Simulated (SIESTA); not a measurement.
DyN:

```
Dy N
1.0
     0.00000    2.45250    2.45250
     2.45250    0.00000    2.45250
     2.45250    2.45250    0.00000
Dy N
1 1
Direct
  0.00000 0.00000 0.00000
  0.50000 0.50000 0.50000
```

Base run:

| Item | Value |
| --- | --- |
| Program | SIESTA 5.4.2 |
| Functional | PBE |
| Potentials or basis | PseudoDojo 0.4 standard with PseudoDojo 3+ lanthanides (4f in the core) (PBE files) |
| Basis | DZP (energy shift 0.002 Ry) |
| Grid cutoff | 800 Ry |
| Energy shift | 0.002 Ry |
| k mesh | 9 × 9 × 9 |
| Occupations | fermi-dirac, width 0.05 eV |
| Spin | collinear spin, ferromagnetic start |
| Starting moments | [5.0, 0.0] μB |

Its results: pressure 1.0 GPa; net moment 0.00 μB per cell.

Q: After a change of settings the same cell gave: pressure 4.2 GPa; net moment 0.00 μB per cell. Which change was it?
A. functional from PBE to RPBE
B. potentials or basis from PseudoDojo 0.4 standard with PseudoDojo 3+ lanthanides (4f in the core) (PBE files) to SG15 1.2 with PseudoDojo 3+ lanthanides (4f in the core) (PBE files)
C. basis from DZP (energy shift 0.002 Ry) to TZDP (energy shift 0.01 Ry); energy shift from 0.002 Ry to 0.01 Ry
D. functional from PBE to PBEsol; potentials or basis from PseudoDojo 0.4 standard with PseudoDojo 3+ lanthanides (4f in the core) (PBE files) to PseudoDojo 0.4 standard with PseudoDojo 3+ lanthanides (4f in the core) (PBE and PBEsol files)

A: A.

RPBE binds less tightly than PBE, so the same cell stands under more pressure.

Caveats: the magnetic or orbital state may not be the lowest; semicore shells carry a single zeta, which can move pressures by several GPa and volumes by a few percent; the basis of atomic orbitals isn't converged, which shifts pressures, moduli and gaps; the potentials were made for another functional, which shifts forces and pressure (some runs).

Wall-clock times with 2 atoms in the input: PBEsol band structure, 2.6 min; RPBE band structure, 2.7 min; PBE band structure (2 runs), 2.8 to 3.4 min each; PBE single point, 3.4 min. They ran on one thread of Arm Neoverse V1 or Arm Neoverse V2. Launch command of the longest: `siesta DyN.fdf > DyN.out 2>&1`. The times give a sense of scale, and aren't a controlled comparison. The hosts were shared with other jobs, which can slow a run.
